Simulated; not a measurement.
A vibration from a frozen displacement in BePd

The calculation used DFT PBEsol, scalar-relativistic, plane waves, PAW. Settings: plane waves to 420 eV, k-mesh 16×16×16 (Γ-centred), Gaussian smearing 0.15 eV. No spin polarisation. Energies are free energies at this smearing, counted from the undisturbed cell; pressure is positive in compression.

The undisturbed cell (as given, not relaxed at this level; it stands at -3.0 GPa, and it needn't be the usual structure):

```
CELL_PARAMETERS angstrom
2.81300 0.00000 0.00000
0.00000 2.81300 0.00000
0.00000 0.00000 2.81300
ATOMIC_POSITIONS crystal
Be 0.00000 0.00000 0.00000
Pd 0.50000 0.50000 0.50000
```

Every Pd atom is moved by x along the Cartesian unit vector (-0.577, -0.577, -0.577); the cell and all other atoms stay fixed. The cell's volume is 22.26 Å³; the moved atoms weigh 106.420 u together and the others 9.012 u. Some rows repeat others by symmetry and weren't run.

```csv
x (Å),ΔE (meV/cell),total force on the moved atoms along the move (eV/Å),pressure (GPa)
-0.2000,86.66,0.9123,-0.7108
-0.1750,65.53,0.7792,-1.2506
-0.1500,47.63,0.6540,-1.7137
-0.1250,32.77,0.5354,-2.1022
-0.1000,20.82,0.4219,-2.4178
-0.0750,11.64,0.3128,-2.6619
-0.0500,5.15,0.2068,-2.8355
-0.0250,1.29,0.1029,-2.9393
0.0000,0.00,0.0000,-2.9738
0.0250,1.29,-0.1029,-2.9393
0.0500,5.15,-0.2068,-2.8355
0.0750,11.64,-0.3128,-2.6619
0.1000,20.82,-0.4219,-2.4178
0.1250,32.77,-0.5354,-2.1022
0.1500,47.63,-0.6540,-1.7137
0.1750,65.53,-0.7792,-1.2506
0.2000,86.66,-0.9123,-0.7108
```

Problem. What frequency belongs to this motion?

Solution. The force constant is k = −dF/dx = 4.115 eV/Å², from the parabola through x = -0.0250, 0 and 0.0250. In every cell the moved atoms swing against the rest, so the mass is μ = m₁m₂/(m₁ + m₂) = 8.309 u, and ν̃ = 521.5 cm⁻¹ × √(|k|/μ) = 367 cm⁻¹, at this cell's pressure of -3.0 GPa. To first order in x, and within 1 %, the force on every atom lies along the move and, within each of the two groups, in proportion to the atom's mass, so this is itself a mode at the zone centre of this cell.

Problem. How far does the harmonic law reach?

Solution. At x = -0.200 Å, kx²/2 = 82.31 meV against the computed 86.66 meV (+5.3 %): the well is still close to harmonic there.

Problem. The pressure changes with x². What does that say about the frequency under compression?

Solution. With E = k(V)x²/2, k ∝ V^(−2γ) and x scaling with the cell as V^(1/3), P − P0 = −∂E/∂V = (2γ − 2/3) ΔE/V. At x = 0.0500 Å, V(P − P0) = 22.26 × 0.13837 / 160.2 eV = 19.22 meV and ΔE = 5.15 meV, so γ = 1/3 + V(P − P0)/(2ΔE) = 2.20. This is the Grüneisen parameter of the motion under uniform scaling of the cell: shrinking the cell evenly by 1 % in volume raises the frequency by about 2.20 %.

In a metal these slopes depend on the k mesh and the smearing.

Time and hardware: 9 of the runs behind this (PBEsol single point; inputs of 2 atoms) took 2.8 to 13 s of wall time each (median 9 s), on one thread of Arm Neoverse V2. Launch command: `dft run input.yaml --threads 1 --pin off --max-ram 2560MiB --backend cpu --events-out ev --progress --plain --runs-dir out`. The hosts were shared, so the times are rough. The program was a development build.
